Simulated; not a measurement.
ZrIr: how the energy converges with the cutoff

ZrIr, P1, a = 3.313 Å, b = 3.369 Å, c = 3.302 Å, α, β, γ = 90.5°, 90.6°, 88.8°. The program: PBE, PAW, cutoff varied, Γ-centred 8×8×8 mesh on 2 atoms, Gaussian smearing 0.10 eV; no spin polarisation. Single points at one geometry with displaced atoms, the cutoff alone changed; ΔE is the energy at zero smearing over the run at 600 eV. The runs up to 350 eV lie under the cutoff recommended for these PAW datasets.

| cutoff (eV) | ΔE (meV/atom) |
| --- | --- |
| 200 | 5491.03 |
| 250 | 865.68 |
| 300 | 99.91 |
| 350 | 7.87 |
| 420 | ? |

Question: Assume ΔE falls exponentially with the cutoff, fit y = ln ΔE against x, the cutoff in eV, to the other rows, and predict the missing value.

Answer: y = 8.611, 6.764, 4.604, 2.063. Means x = 275.0, y = 5.5105; Σ(Δx)² = 12500, ΣΔxΔy = -545.1; the slope is their ratio. y = 17.50 − 0.04361 x, a factor of ten per 53 eV. At 420 eV this gives ΔE = 0.44 meV/atom. The run gave 1.61, a ratio of 0.27. Between neighbouring rows the decay runs from a factor of ten per 45 eV to one per 102 eV, so one exponential is only a rough guide. The fast fall gives way to a slow tail, so a fit to low cutoffs promises convergence too early.

7 further runs of this set didn't finish or converge.

Run times: 6 of the runs behind this (PBE single point; inputs of 2 atoms) needed 2.8 to 9.9 s of wall time each (median 4.1 s), on 2 threads (processor not recorded). The program was a development build.
